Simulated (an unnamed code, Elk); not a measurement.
Band structure of InAs

```xyz
2
Lattice="0.0000 3.0240 3.0240 3.0240 0.0000 3.0240 3.0240 3.0240 0.0000" Properties=species:S:1:pos:R:3 pbc="T T T"
In    0.0000    0.0000    0.0000
As    4.5360    4.5360    4.5360
```

Atoms are numbered in the order listed.

The cell is COD entry 1537448, as deposited and not checked against the literature; nothing was relaxed. It is an old determination, and later ones may differ.

Spin–orbit coupling is left out, though it moves levels of the heavy atoms by tenths of an eV or more.

Level of theory: DFT, PBE, all-electron APW+lo, Dirac cores, scalar-relativistic bands (Elk 11.2.3 with local patches).

Numerical set-up: a Γ-centred 8×8×8 k mesh, Fermi–Dirac smearing of 0.0544 eV, R·Kmax = 8 on the mean sphere radius, lmax = 10, no spin polarisation; the unnamed code's LAPW agrees with Elk's plain run of this crystal in finding no gap (where the two part, Elk's levels and gaps are left out).

Points in fractions of the reciprocal vectors of this cell: Γ (0, 0, 0), X (-0.5, -0.5, 0), U (-0.375, -0.375, 0.25), K (-0.375, 0, 0.375), L (0, 0, 0.5), W (-0.5, -0.25, 0.25). The path joins them by straight lines in the order Γ–X–U–K–Γ–L–W–X; legs that retrace an earlier one aren't tabulated. Energies are in eV from the Fermi level.

Is there a gap?

None at this level of theory (metallic, semimetallic, or a small gap that the functional closes).

List the levels between -14 and 8 eV at the symmetry points.


Γ: -11.92, -0.26, -0.06 (×3), 3.85 (×3), 7.49
X: -9.91, -5.89, -2.38 (×2), 1.50, 2.01
U: -9.93, -5.76, -3.32, -2.00, 2.06, 4.22, 7.26, 7.36, 7.74
K: -9.93, -5.76, -3.32, -2.00, 2.06, 4.22, 7.26, 7.36, 7.74
L: -10.45, -5.81, -1.04 (×2), 0.90, 4.63 (×2), 6.82
W: -9.86, -5.75, -3.00, -2.92, 4.15, 4.25, 4.95, 6.04

Wall-clock with 2 atoms in the input: unnamed code, 64 s on one thread of Arm Neoverse V1. Time covers all that its run computed. The hosts were shared with other jobs. The unnamed code was a development build.
